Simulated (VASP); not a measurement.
# Li2Se (Fm-3m) in VASP: notebook

The runs below take Li2Se through band structure, with PBE.

Program: VASP 6.6.1. These are calculated values, not measurements. Logs are shortened: lines on timing, memory, paths and dates and some standing lists are left out, and cuts for length are marked.

## (1) Starting point

The structure is cubic, space group Fm-3m (No. 225). Conventional cell: a = 6.005 Å, b = 6.005 Å, c = 6.005 Å, α = 90.00°, β = 90.00°, γ = 90.00°. Se (site symmetry m-3m) is surrounded by 8 Li at 2.60 Å. Li (site symmetry -43m) has 4 Se at 2.60 Å as nearest neighbours.

## (2) Band structure, PBE

Input file INCAR:

```
PREC = Accurate ; ENCUT = 500
EDIFF = 1E-6 ; ISMEAR = -1
SIGMA = 0.05 ; LREAL = False
LASPH = True ; NELM = 80
ALGO = Normal ; ISIF = 2
LWAVE = False ; LCHARG = False
GGA = PE ; NBANDS = 11
```

Input file KPOINTS:

```
regular mesh
0
Gamma
  8 8 8
```

Input file POSCAR:

```
Li2Se
1.0
    0.0000000000      3.0025000000      3.0025000000
    3.0025000000      0.0000000000      3.0025000000
    3.0025000000      3.0025000000      0.0000000000
Se Li
1 2
Direct
    0.0000000000      0.0000000000      0.0000000000
    0.7500000000      0.7500000000      0.7500000000
    0.2500000000      0.2500000000      0.2500000000
```

Input file KPOINTS_OPT:

```
path GXWKGLUWLK,UX
20
line-mode
reciprocal
 0.0000000000  0.0000000000  0.0000000000  G
 0.5000000000  0.0000000000  0.5000000000  X

 0.5000000000  0.0000000000  0.5000000000  X
 0.5000000000  0.2500000000  0.7500000000  W

 0.5000000000  0.2500000000  0.7500000000  W
 0.3750000000  0.3750000000  0.7500000000  K

 0.3750000000  0.3750000000  0.7500000000  K
 0.0000000000  0.0000000000  0.0000000000  G

 0.0000000000  0.0000000000  0.0000000000  G
 0.5000000000  0.5000000000  0.5000000000  L

 0.5000000000  0.5000000000  0.5000000000  L
 0.6250000000  0.2500000000  0.6250000000  U

 0.6250000000  0.2500000000  0.6250000000  U
 0.5000000000  0.2500000000  0.7500000000  W

 0.5000000000  0.2500000000  0.7500000000  W
 0.5000000000  0.5000000000  0.5000000000  L

 0.5000000000  0.5000000000  0.5000000000  L
 0.3750000000  0.3750000000  0.7500000000  K

 0.6250000000  0.2500000000  0.6250000000  U
 0.5000000000  0.0000000000  0.5000000000  X
```

Potentials or basis: VASP PAW PBE potentials, release 64 (Se, Li).

The run is started by

```sh
cat potpaw_PBE.64/Se/POTCAR potpaw_PBE.64/Li/POTCAR > POTCAR
mpirun -np 1 vasp_std > vasp.out
```

OUTCAR:

```text
PREC = Accurate
   ENCUT = 500
   EDIFF = 1E-6
   ISMEAR = -1
   LREAL = False
   LASPH = True
   NELM = 80
   ISIF = 2
   GGA = PE

 ion  position               nearest neighbor table
   1  0.000  0.000  0.000-   2 2.60   3 2.60   2 2.60   2 2.60   2 2.60   3 2.60   3 2.60   3 2.60

   2  0.750  0.750  0.750-   1 2.60   1 2.60   1 2.60   1 2.60   3 3.00   3 3.00   3 3.00   3 3.00
                             3 3.00   3 3.00
   3  0.250  0.250  0.250-   1 2.60   1 2.60   1 2.60   1 2.60   2 3.00   2 3.00   2 3.00   2 3.00
                             2 3.00   2 3.00

  LATTYP: Found a face centered cubic cell.
 ALAT       =     6.0050000000

  Lattice vectors:

 A1 = (   0.0000000000,   3.0025000000,   3.0025000000)
 A2 = (   3.0025000000,   0.0000000000,   3.0025000000)
 A3 = (   3.0025000000,   3.0025000000,   0.0000000000)

Analysis of symmetry for initial positions (statically):
=====================================================================
 Subroutine PRICEL returns:
 Original cell was already a primitive cell.

 Routine SETGRP: Setting up the symmetry group for a
 face centered cubic supercell.

 Subroutine GETGRP returns: Found 48 space group operations
 (whereof 48 operations were pure point group operations)
 out of a pool of 48 trial point group operations.

The static configuration has the point symmetry O_h .

Analysis of symmetry for dynamics (positions and initial velocities):
=====================================================================
 Subroutine PRICEL returns:
 Original cell was already a primitive cell.

 Routine SETGRP: Setting up the symmetry group for a
 face centered cubic supercell.

 Subroutine GETGRP returns: Found 48 space group operations
 (whereof 48 operations were pure point group operations)
 out of a pool of 48 trial point group operations.

The dynamic configuration has the point symmetry O_h .

 Subroutine INISYM returns: Found 48 space group operations
 (whereof 48 operations are pure point group operations),
 and found     1 'primitive' translations

----------------------------------------------------------------------------------------

                                     Primitive cell

  volume of cell :      54.1351

  direct lattice vectors                    reciprocal lattice vectors
     0.000000000  3.002500000  3.002500000    -0.166527893  0.166527893  0.166527893
     3.002500000  0.000000000  3.002500000     0.166527893 -0.166527893  0.166527893
     3.002500000  3.002500000  0.000000000     0.166527893  0.166527893 -0.166527893

  length of vectors
     4.246176221  4.246176221  4.246176221     0.288434772  0.288434772  0.288434772

  position of ions in fractional coordinates (direct lattice)
     0.000000000  0.000000000  0.000000000
     0.750000000  0.750000000  0.750000000
     0.250000000  0.250000000  0.250000000

  ion indices of the primitive-cell ions
   primitive index   ion index
                 1           1
                 2           2
                 3           3

----------------------------------------------------------------------------------------

 KPOINTS: regular mesh

Automatic generation of k-mesh.
 Grid dimensions read from file:
 generate k-points for:    8    8    8

 Generating k-lattice:

  Cartesian coordinates                     Fractional coordinates (reciprocal lattice)
    -0.020815987  0.020815987  0.020815987     0.125000000  0.000000000  0.000000000
     0.020815987 -0.020815987  0.020815987     0.000000000  0.125000000  0.000000000
     0.020815987  0.020815987 -0.020815987     0.000000000  0.000000000  0.125000000

  Length of vectors
     0.036054347  0.036054347  0.036054347

  Shift w.r.t. Gamma in fractional coordinates (k-lattice)
     0.000000000  0.000000000  0.000000000

 Subroutine IBZKPT returns following result:
 ===========================================

 Found     29 irreducible k-points:

 Following reciprocal coordinates:
            Coordinates               Weight
  0.000000  0.000000  0.000000      1.000000
  0.125000  0.000000  0.000000      8.000000
  0.250000  0.000000  0.000000      8.000000
  0.375000  0.000000  0.000000      8.000000
  0.500000  0.000000  0.000000      4.000000
  0.125000  0.125000  0.000000      6.000000
[... 16 lines left out ...]
  0.500000  0.250000  0.125000     48.000000
 -0.375000  0.250000  0.125000     24.000000
 [... further k-points ...]
   k-points           NKPTS =     29   k-points in BZ     NKDIM =     29   number of bands    NBANDS=     11
   number of dos      NEDOS =    301   number of ions     NIONS =      3
   total plane-waves  NPLWV =  32768
   dimension x,y,z NGX =    32 NGY =   32 NGZ =   32
   dimension x,y,z NGXF=    64 NGYF=   64 NGZF=   64
   ions per type =               1   2
   NGX,Y,Z   is equivalent  to a cutoff of  12.53, 12.53, 12.53 a.u.
   NGXF,Y,Z  is equivalent  to a cutoff of  25.06, 25.06, 25.06 a.u.
 SYSTEM =  unknown system
   PREC   = accura    normal or accurate (medium, high low for compatibility)
   ISTART =      0    job   : 0-new  1-cont  2-samecut
   ICHARG =      2    charge: 1-file 2-atom 10-const
   ISPIN  =      1    spin polarized calculation?
   LNONCOLLINEAR =      F non collinear calculations
   LSORBIT =      F    spin-orbit coupling
   LASPH  =      T    aspherical Exc in radial PAW
   ENCUT  =  500.0 eV  36.75 Ry    6.06 a.u.   7.74  7.74  7.74*2*pi/ulx,y,z
   NELM   =     80;   NELMIN=  2; NELMDL= -5     # of ELM steps
   EDIFF  = 0.1E-05   stopping-criterion for ELM
   LREAL  =      F    real-space projection
   EDIFFG = 0.1E-04   stopping-criterion for IOM
   NSW    =      0    number of steps for IOM
   IBRION =     -1    ionic relax: 0-MD 1-quasi-New 2-CG
   NFREE  =      0    steps in history (QN), initial steepest desc. (CG)
   ISIF   =      2    stress and relaxation
   ISYM   =      2    0-nonsym 1-usesym 2-fastsym
   POTIM  = 0.5000    time-step for ionic-motion
   TEBEG  =    0.0;   TEEND  =   0.0 temperature during run
   PSTRESS=    0.0 pullay stress
   NELECT =       8.0000    total number of electrons
   NUPDOWN=      -1.0000    fix difference up-down
   EMIN   =  10.00;   EMAX   =-10.00  energy-range for DOS
   EFERMI =   0.00;   METHOD = LEGACY
   ISMEAR =    -1;   SIGMA  =   0.05  broadening in eV -4-tet -1-fermi 0-gaus
   EFERMI_NEDOS =   21; number of points for ismear=-14 and -15
   IALGO  =     38    algorithm
   IMIX   =      4    mixing-type and parameters
     AMIX     =   0.40;   BMIX     =  1.00
     AMIX_MAG =   1.60;   BMIX_MAG =  1.00
  volume/ion in A,a.u.               =      18.05       121.77
  Fermi-wavevector in a.u.,A,eV,Ry     =   0.865523  1.635601 10.192527  0.749130
  Thomas-Fermi vector in A             =   1.983778
   LORBIT       =      0    0 simple, 1 ext, 2 COOP (PROOUT), +10 PAW based schemes
   GGA     = PE    functional components
   LHFCALC =     F    Hartree Fock is set to
   AEXX    =    0.0000 exact exchange contribution
   IVDW    =     0    specifies the selected vdW correction
   LEPSILON=     F    determine dielectric tensor
   LRPA    =     F    only Hartree local field effects (RPA)
 non-spin polarized calculation
  energy-cutoff  :      500.00
  volume of cell :       54.14
 maximum number of plane-waves:      1387
   NGX = 15   NGY = 15   NGZ = 15

 number of electron       8.0000000 magnetization

 Free energy of the ion-electron system (eV)
  ---------------------------------------------------
  ext. energy  EPLUGINS =         0.00000000
  ---------------------------------------------------
  free energy    TOTEN  =       -11.10971486 eV

  energy without entropy =      -11.10971486  energy(sigma->0) =      -11.10971486

 E-fermi :   1.8643     XC(G=0):  -8.0559

 val. band max:        0.8211872019   @ k =   0.0000   0.0000   0.0000
 cond. band min:       3.7997518657   @ k =   0.5000   0.5000   0.0000
 fundamental gap:      2.9785646638
 Fermi energy:         1.8643313225

 k-point     1 :       0.0000    0.0000    0.0000
  band No.  band energies     occupation
      1     -10.5736      2.00000
      2       0.8212      2.00000
      3       0.8212      2.00000
      4       0.8212      2.00000
      5       4.2045      0.00000
      6       6.4471      0.00000
      7       6.4471      0.00000
      8       6.4471      0.00000
      9      11.4034      0.00000
     10      11.4034      0.00000
     11      11.7504      0.00000

 k-point     2 :       0.1250    0.0000    0.0000
  band No.  band energies     occupation
      1     -10.5242      2.00000
      2       0.1704      2.00000
      3       0.7296      2.00000
      4       0.7296      2.00000
      5       4.6950      0.00000
      6       6.6753      0.00000
      7       6.6753      0.00000
      8       6.8088      0.00000
      9      10.2066      0.00000
     10      10.2066      0.00000
     11      11.8460      0.00000

 k-point     3 :       0.2500    0.0000    0.0000
  band No.  band energies     occupation
      1     -10.3987      2.00000
      2      -0.9331      2.00000
      3       0.5328      2.00000
      4       0.5328      2.00000
      5       5.3467      0.00000
      6       6.9870      0.00000
      7       6.9870      0.00000
      8       7.7042      0.00000
      9       9.8555      0.00000
     10       9.8555      0.00000
     11      12.1911      0.00000
[... 267 lines left out ...]
 k-point    23 :       0.5000    0.2500    0.1250
  band No.  band energies     occupation
      1     -10.1928      2.00000
      2      -1.5679      2.00000
      3      -0.4498      2.00000
      4       0.0385      2.00000
      5       6.0072      0.00000
      6       6.8116      0.00000
      7       8.0647      0.00000
      8       8.5783      0.00000
      9      10.1316      0.00000
     10      12.0589      0.00000
     11      13.8383      0.00000

 k-point    24 :      -0.3750    0.2500    0.1250
  band No.  band energies     occupation
      1     -10.1446      2.00000
      2      -1.7842      2.00000
      3      -0.4825      2.00000
      4      -0.1033      2.00000
      5       6.2293      0.00000
      6       6.5802      0.00000
      7       8.4651      0.00000
      8       9.1863      0.00000
      9      10.1940      0.00000
     10      11.5412      0.00000
     11      13.4449      0.00000

 [... further k-points ...]

------------------------ aborting loop because EDIFF is reached ----------------------------------------

  FORCE on cell =-STRESS in cart. coord.  units (eV):
  Direction    XX          YY          ZZ          XY          YZ          ZX
  --------------------------------------------------------------------------------------
  -------------------------------------------------------------------------------------
  Total        0.0600336      0.0600336      0.0600336      0.0000000      0.0000000      0.0000000
  in kB        1.7767495      1.7767495      1.7767495      0.0000000      0.0000000      0.0000000
  external PRESSURE =       1.7767495 kB  Pullay stress =       0.0000000 kB

 VOLUME and BASIS-vectors are now :
 -----------------------------------------------------------------------------
  energy-cutoff  :      500.00
  volume of cell :       54.14
      direct lattice vectors                 reciprocal lattice vectors
     0.000000000  3.002500000  3.002500000    -0.166527893  0.166527893  0.166527893
     3.002500000  0.000000000  3.002500000     0.166527893 -0.166527893  0.166527893
     3.002500000  3.002500000  0.000000000     0.166527893  0.166527893 -0.166527893

 POSITION                                       TOTAL-FORCE (eV/Angst)
 -----------------------------------------------------------------------------------
      0.00000      0.00000      0.00000        -0.000000     -0.000000     -0.000000
      4.50375      4.50375      4.50375        -0.000000     -0.000000      0.000000
      1.50125      1.50125      1.50125         0.000000      0.000000      0.000000
 -----------------------------------------------------------------------------------
    total drift:                                0.000000     -0.000000      0.000000

  FREE ENERGIE OF THE ION-ELECTRON SYSTEM (eV)
  ---------------------------------------------------
  free  energy   TOTEN  =       -11.1097148610 eV

  energy  without entropy=      -11.1097148610  energy(sigma->0) =      -11.10971486
```

Wall time 60 s (1 thread of Intel Xeon Platinum 8175M at 2.50GHz (Skylake/Cascade Lake), shared host); peak memory 0.18 GiB.

What came out:

* Free energy: -11.1097 eV
* Pressure: 0.2 GPa
* Band gap on the k mesh: 2.98 eV, indirect (least direct gap 3.38 eV)
* Band gap along the path: 2.98 eV, indirect (least direct gap 3.38 eV)

Levels at the corners of the path, in eV from the valence-band top:
```
point  band 2  band 3  band 4  band 5  band 6  band 7
    Γ    0.00    0.00    0.00    3.38    5.63    5.63
    X   -2.28   -1.43   -1.43    2.98    6.17   10.32
    X   -2.28   -1.43   -1.43    2.98    6.17   10.32
    W   -1.90   -1.90   -1.75    5.15    6.39    8.03
    W   -1.90   -1.90   -1.75    5.15    6.39    8.03
    K   -2.08   -2.06   -1.16    4.11    7.24    8.45
    K   -2.08   -2.06   -1.16    4.11    7.24    8.45
    Γ    0.00    0.00    0.00    3.38    5.63    5.63
    Γ    0.00    0.00    0.00    3.38    5.63    5.63
    L   -2.90   -0.52   -0.52    5.11    5.96    5.96
    L   -2.90   -0.52   -0.52    5.11    5.96    5.96
    U   -2.08   -2.06   -1.16    4.11    7.24    8.45
    U   -2.08   -2.06   -1.16    4.11    7.24    8.45
    W   -1.90   -1.90   -1.75    5.15    6.39    8.03
    W   -1.90   -1.90   -1.75    5.15    6.39    8.03
    L   -2.90   -0.52   -0.52    5.11    5.96    5.96
    L   -2.90   -0.52   -0.52    5.11    5.96    5.96
    K   -2.08   -2.06   -1.16    4.11    7.24    8.45
    U   -2.08   -2.06   -1.16    4.11    7.24    8.45
    X   -2.28   -1.43   -1.43    2.98    6.17   10.32
```

[end of part 1 of 3]
